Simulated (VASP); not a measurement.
# LaTe under changes of volume

One of the cells (31.100 Å³/atom); the others are scaled copies at fixed shape and fractional positions:

```
La Te
1.0
     3.96216    0.00000    0.00000
     0.00000    3.96216    0.00000
     0.00000    0.00000    3.96216
La Te
1 1
Direct
  0.00000 0.00000 0.00000
  0.50000 0.50000 0.50000
```

The cell comes from a database or a generator and needn't be the stable form of this composition.

```yaml
Program: VASP 6.6.1
Functional: PBE
Potentials_or_basis: VASP PAW PBE potentials, release 64 (La, Te)
Cutoff: 520 eV
k_mesh: 7 × 7 × 7
Occupations: fermi-dirac, width 0.05 eV
Spin: no spin polarisation
```

```csv
volume (Å³/atom),energy over the lowest point (meV/atom),pressure (GPa)
28.661,21.90,4.2
29.271,8.72,2.7
29.881,1.04,1.3
31.100,0.00,-1.0
31.710,?,?
32.320,14.99,-2.9
```

Problem. What does the run at 31.710 Å³/atom give?

Solution. Energy over the lowest point 5.70 meV/atom; pressure -2.0 GPa.

Worked out: A Birch-Murnaghan fit of order 3 (a polynomial in V^(-2/3)) to the other rows has its minimum at 30.55 Å³/atom with B0 = V·E''(V) = 58 GPa and B' = 4.3. It gives 5.70 meV/atom at 31.710 Å³/atom, against the run's 5.70, and -dE/dV = -2.0 GPa, against -2.0.

Energies are extrapolated to zero smearing.

Run times: 5 timed runs behind this (PBE equation of state; inputs of 2 atoms) needed 23 to 31 s of wall time each (median 29 s), on one MPI rank of AMD EPYC 7R43 (Zen 3). Launch command: `mpirun -np 1 vasp_std > vasp.out`. The hosts were shared, so the times are rough.
